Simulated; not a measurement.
Debugging a comparison of functionals at one structure of ScIn3, space group Pm-3m (unnamed code's Python interface).

The script reads `scin3.xyz`:
```text
4
Lattice="4.46 0.0 0.0 0.0 4.46 0.0 0.0 0.0 4.46" Properties=species:S:1:pos:R:3 pbc="T T T"
Sc    0.00000000    0.00000000    0.00000000
In    0.00000000    2.23000000    2.23000000
In    2.23000000    0.00000000    2.23000000
In    2.23000000    2.23000000    0.00000000
```

Script `scin3_xc.py`:
```python
"""Functional comparison for ScIn3 (totals differ with the potentials too)."""

import dft as az
import pandas as pd

CUTOFF_EV = 450
KMESH = (5, 5, 5)
SMEARING = "fermi_dirac"
SMEARING_WIDTH = 0.15


def main() -> None:
    xtal = az.Crystal.from_extxyz("scin3.xyz")

    job = xtal
    job = job.basis(CUTOFF_EV)
    job = job.kpoints(*KMESH)
    job = job.occupations(SMEARING, width=SMEARING_WIDTH)
    job = job.forces()
    job = job.stress()

    rows = []
    for value in ["pbesol", "lda", "blyp"]:
        r = job.functional(value).run().report
        rows.append((value, r["free_energy_ev"] / len(r["lattice"]["sites"]), r["n_iterations"], sum(r["stress_gpa"][i][i] for i in range(3)) / 3, max(abs(f) for row in r["forces_ev_ang"] for f in row), r["n_kpoints"]))

    table = pd.DataFrame(rows, columns=["functional", "F/atom (eV)", "iterations", "P (GPa)", "max component (eV/A)", "k-points"])
    print(table.round(5).to_string(index=False))


if __name__ == "__main__":
    main()
```

```console
$ python scin3_xc.py
Traceback (most recent call last):
  File "scin3_xc.py", line 32, in <module>
    main()
    ~~~~^^
  File "scin3_xc.py", line 16, in main
    job = job.basis(CUTOFF_EV)
          ^^^^^^^^^
AttributeError: 'Crystal' object has no attribute 'basis'
$ echo $?
1
```

Why does it end like this?

The fault: settings are called on the crystal, without .calculation(). Mended:

```diff
--- before
+++ after
@@ -14,3 +14,3 @@
 
-    job = xtal
+    job = xtal.calculation()
     job = job.basis(CUTOFF_EV)
```

The mended script runs so:

`python scin3_xc.py` gives:
```text
functional  F/atom (eV)  iterations  P (GPa)  max component (eV/A)  k-points
    pbesol  -4672.28954           6 -0.21646                   0.0        10
       lda  -4615.54276           7 -2.77609                   0.0        10
      blyp  -4745.97378           7  7.53694                   0.0        10
```

Reading the output:
- BLYP can be off by several per cent in the lattices of metals, and by several GPa in the pressure at a fixed cell.
- For a metal this k-point mesh is coarse: on a finer one energies can move by several to tens of meV an atom and pressures by half a GPa or more, differences at one mesh by less.
- A Fermi-Dirac width this large means warm electrons, whose thermal share enters the free energy.
- Forces vanish by symmetry here and test nothing.
- Pressure is positive in compression.
- The structure is a deposited one; some such entries were measured under pressure or heat, so a shift against it needn't be the functional's error alone.
- Total energies of different functionals can't be compared; pressures, moments and gaps at this one structure can.
- Hardware and time: 6.7 s on 1 thread of Arm Neoverse V1, on a shared host, peak memory 0.46 GiB.

(Lines on the test bed's own set-up are left out of the output.)
